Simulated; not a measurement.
**LaZn: frozen-core PAW against all-electron methods**

```yaml
crystal:
  lattice:
    - [3.75000, 0.00000, 0.00000]
    - [0.00000, 3.75000, 0.00000]
    - [0.00000, 0.00000, 3.75000]
  atoms:
    - { symbol: La, position: [0.51848, 0.51848, 0.51848] }
    - { symbol: Zn, position: [0.00000, 0.00000, 0.00000] }
```

Atoms are numbered in the order listed.

The cell is COD entry 9008827, as deposited and not checked against the literature; nothing was relaxed. The listed cell was then made from it by scaling, straining or moving an atom.

No spin–orbit coupling, which matters for the heavy atoms here.

All numbers are computed: DFT, PBE, PAW with the program's default frozen-core files, scalar-relativistic; DFT, PBE, all-electron PAW with datasets made for the crystal, scalar-relativistic; DFT, PBE, all-electron LAPW, scalar-relativistic.

For PAW: a Γ-centred 9×9×9 k mesh, Fermi–Dirac smearing of 0.05 eV, cutoff 420 eV, no spin polarisation. The crystal-made all-electron datasets (AE datasets) take a cutoff of 260 eV at this cell. LAPW targets a basis error of 1 meV/atom. The runs share mesh, smearing and spin set-up. Plane-wave (PAW) pressures include the program's estimate of the Pulay term.

Stress and pressure are positive in compression.

The change that made this cell: atom 1 (La) moved by (0.0693, 0.0693, 0.0693) Å.

```csv
quantity,PAW,AE datasets,LAPW
pressure (GPa),0.80,0.82,0.82
stress yz (GPa),0.13,0.13,0.13
stress xz (GPa),0.13,0.13,0.13
stress xy (GPa),0.13,0.13,0.13
"force on La1, x (eV/Å)",-0.148,-0.148,-0.148
"force on Zn2, x (eV/Å)",0.148,0.148,0.148
```

PAW's pressure differs from the LAPW value by -0.02 GPa. Datasets made for the crystal and LAPW share parts of one code, so their agreement isn't an independent check.

Cost: 3 timed runs behind this (inputs of 2 atoms) needed 11 to 45 s of wall time each, on one thread of Arm Neoverse V1. Launch command: `dft run input.yaml --threads 1 --pin off --max-ram 2048MiB --backend cpu --events-out ev --progress --plain --runs-dir out`. The hosts were shared, and the program was a development build.
